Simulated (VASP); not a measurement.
Crystal: InGaN2.

```
In Ga N
1.0
     3.39929    0.00000    0.00000
    -1.69964    2.94387    0.00000
     0.00000    0.00000    5.55161
In Ga N
1 1 2
Direct
  0.00000 0.00000 0.99840
  0.66667 0.33333 0.49536
  0.00000 0.00000 0.60222
  0.66667 0.33333 0.14562
```

The cell comes from a database or a generator and needn't be the stable form of this composition.

* Program: VASP 6.6.1
* Task: single point
* Functional: PBEsol
* Potentials or basis: VASP PAW PBE potentials, release 64 (In_d, Ga_d, N)
* Cutoff: 520 eV
* k mesh: 9 × 9 × 5
* Occupations: fermi-dirac, width 0.05 eV
* Spin: no spin polarisation

On this cell: pressure -5.1 GPa; largest force 0.040 eV/Å; band gap on the k mesh 0.18 eV, direct.

The same run follows on a disturbed copy (atoms moved at random, drawn with an rms of 0.05 Å):

```
In Ga N
1.0
     3.39929    0.00000    0.00000
    -1.69964    2.94387    0.00000
     0.00000    0.00000    5.55161
In Ga N
1 1 2
Direct
  0.99160 0.99699 0.99553
  0.66612 0.31575 0.49121
  0.01377 0.01119 0.59958
  0.67098 0.33996 0.14601
```

What does the disturbed cell give?

The energy moves by +9.2 meV/atom; pressure -4.8 GPa; largest force 0.574 eV/Å; band gap on the k mesh 0.17 eV, direct.

Forces in eV/Å, atoms in the order of the input:
```
In   0.290  0.292  0.018
Ga  -0.039  0.527  0.225
N   -0.044 -0.481  0.129
N   -0.207 -0.338 -0.371
```

Stress tensor (GPa, compression positive):
```
-5.81 -0.64 -0.59
-0.64 -4.75 -0.91
-0.59 -0.91 -3.96
```

Caveats: the PAW data sets were made with another functional, which shifts forces and pressure a little; spin-orbit coupling is left out, which moves the levels of the heavy elements.

Time and hardware: of two timed runs behind this (PBEsol single point; inputs of 4 atoms), the shorter took 33 s of wall time and the longer 2 min, on one MPI rank of Intel Xeon 6975P-C (Granite Rapids). Launch command: `mpirun -np 1 vasp_std > vasp.out`. The hosts were shared with other jobs, which can slow a run.
